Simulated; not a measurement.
**Cu2O with Be replacing Cu: do the settings matter for the field gradients?**

This input was run with an electronic-structure code:

```yaml
crystal:
  lattice:
    - [-4.26, 4.26, 4.26]
    - [4.26, -4.26, 4.26]
    - [4.26, 4.26, -4.26]
  atoms:
    - { symbol: Be, position: [0.25, 0.25, 0.25] }
    - { symbol: Cu, position: [0.75, 0.75, 0.25] }
    - { symbol: Cu, position: [0.75, 0.25, 0.75] }
    - { symbol: Cu, position: [0.25, 0.75, 0.75] }
    - { symbol: Cu, position: [0.75, 0.5, 0.5] }
    - { symbol: Cu, position: [0.25, 0.0, 0.5] }
    - { symbol: Cu, position: [0.25, 0.5, 0.0] }
    - { symbol: Cu, position: [0.75, 0.0, 0.0] }
    - { symbol: Cu, position: [0.5, 0.5, 0.75] }
    - { symbol: Cu, position: [0.0, 0.0, 0.75] }
    - { symbol: Cu, position: [0.0, 0.5, 0.25] }
    - { symbol: Cu, position: [0.5, 0.0, 0.25] }
    - { symbol: Cu, position: [0.5, 0.75, 0.5] }
    - { symbol: Cu, position: [0.0, 0.25, 0.5] }
    - { symbol: Cu, position: [0.0, 0.75, 0.0] }
    - { symbol: Cu, position: [0.5, 0.25, 0.0] }
    - { symbol: O, position: [0.0, 0.0, 0.0] }
    - { symbol: O, position: [0.5, 0.5, 0.0] }
    - { symbol: O, position: [0.5, 0.0, 0.5] }
    - { symbol: O, position: [0.0, 0.5, 0.5] }
    - { symbol: O, position: [0.5, 0.5, 0.5] }
    - { symbol: O, position: [0.0, 0.0, 0.5] }
    - { symbol: O, position: [0.0, 0.5, 0.0] }
    - { symbol: O, position: [0.5, 0.0, 0.0] }
total_charge: 1
kpoints:
  mp_grid: { grid: [1, 1, 1] }
scf:
  occupations: { method: fermi_dirac, width: 0.01 }
  max_iter: 50
hamiltonian:
  xc: pbe
  pseudopotentials: { kind: paw }
output:
  forces: true
  stress: true
  populations: true
  efg:
    quadrupole_moments_barn: { Be: 0.05288, Cu: -0.22, O: -0.02558 }
    contact_densities: true
```

```sh
dft run input.yaml --threads 1 --pin off --max-ram 3072MiB --backend cpu --events-out ev --progress --plain --runs-dir out
```

It converged. Of its output the block on the nuclei alone is shown, without the SCF iterations, energies, forces and stress (one atom of each set):

```
--- PAW observables at the nuclei: V_zz in 10²¹ V/m², potentials from the cell's mean, atoms counted from 1 ---
  atom   1  Be V_zz =    -1.174025   η = 0.0000   by run symmetry: allowed   C_q = -1.5011 MHz
            electrostatic potential = -240.726907 V   contact ρ = 238.005623 e/Å³
  atom   2  Cu V_zz =    -9.171319   η = 0.1978   by run symmetry: allowed   C_q = +48.7875 MHz
            electrostatic potential = -3756.344685 V   contact ρ = 147557.759834 e/Å³
  atom   5  Cu V_zz =    -8.171634   η = 0.0615   by run symmetry: allowed   C_q = +43.4696 MHz
            electrostatic potential = -3756.250873 V   contact ρ = 147557.688499 e/Å³
  atom   6  Cu V_zz =    -7.830187   η = 0.5304   by run symmetry: allowed   C_q = +41.6533 MHz
            electrostatic potential = -3756.054602 V   contact ρ = 147559.234226 e/Å³
  atom  17  O  V_zz =    +1.197894   η = 0.0000   by run symmetry: allowed   C_q = -0.7409 MHz
            electrostatic potential = -622.982813 V   contact ρ = 2155.335522 e/Å³
  atom  18  O  V_zz =    +0.550862   η = 0.2008   by run symmetry: allowed   C_q = -0.3407 MHz
            electrostatic potential = -623.247237 V   contact ρ = 2154.533633 e/Å³
```

Task: Can these gradients be trusted, and how do they compare with a run on standard settings?

Result: No. Against the standard input the change is `kpoints.mp_grid.grid`: [3, 3, 3] → [1, 1, 1]; `scf.max_iter`: not typed → 50. A site carries the number of its first atom; V_zz in 10²¹ V/m².

| site | atom | V_zz standard | η standard | V_zz here | η here |
| --- | --- | --- | --- | --- | --- |
| Be | 1 | -0.97 | 0.00 | -1.17 | 0.00 |
| Cu2 | 2 | -5.19 | 0.01 | -9.17 | 0.20 |
| Cu5 | 5 | -5.11 | 0.18 | -8.17 | 0.06 |
| Cu6 | 6 | -4.73 | 0.76 | -7.83 | 0.53 |
| O17 | 17 | 0.61 | 0.00 | 1.20 | 0.00 |
| O18 | 18 | 0.75 | 0.18 | 0.55 | 0.20 |

The largest change of V_zz is on Cu2, from -5.19 to -9.17. In per cent, |V_zz| changes by +21 on Be, +60 to +77 on Cu, -26 to +97 on O (all sites that start above 0.5). Where |V_zz| stays above 0.1, η moves most on Cu6, from 0.76 to 0.53. SCF iterations: 13 and 14. The changed input holds the Γ point alone as its k-mesh, so its numbers aren't properties of the crystal.

On the reference run: The defect repeats with the cell of 24 atoms, so it feels its images: sites between two images don't show the values beside a lone defect, and zeros or small values of η there can come from the images' arrangement. Cu carries a gradient in the pure host already, so the values there aren't the defect's effect alone. A uniform background compensates the cell's charge. Semilocal functionals underestimate gradients at Cu(I) with two or three neighbours, in Cu₂O by a fifth to nearly a half. With a gap of 0.4 eV on this mesh, small gradients can still move by 0.1 × 10²¹ V/m² or more as the k-mesh gets denser. The neighbours have not yet relaxed around the defect (largest force 3.0 eV/Å), so a real crystal will differ.

Timing: of two timed runs behind this (inputs of 24 atoms), the shorter took 14 s of wall time and the longer 55 s, on one thread of Arm Neoverse V1. The machines were shared, so the times are rough. The program was a development build.
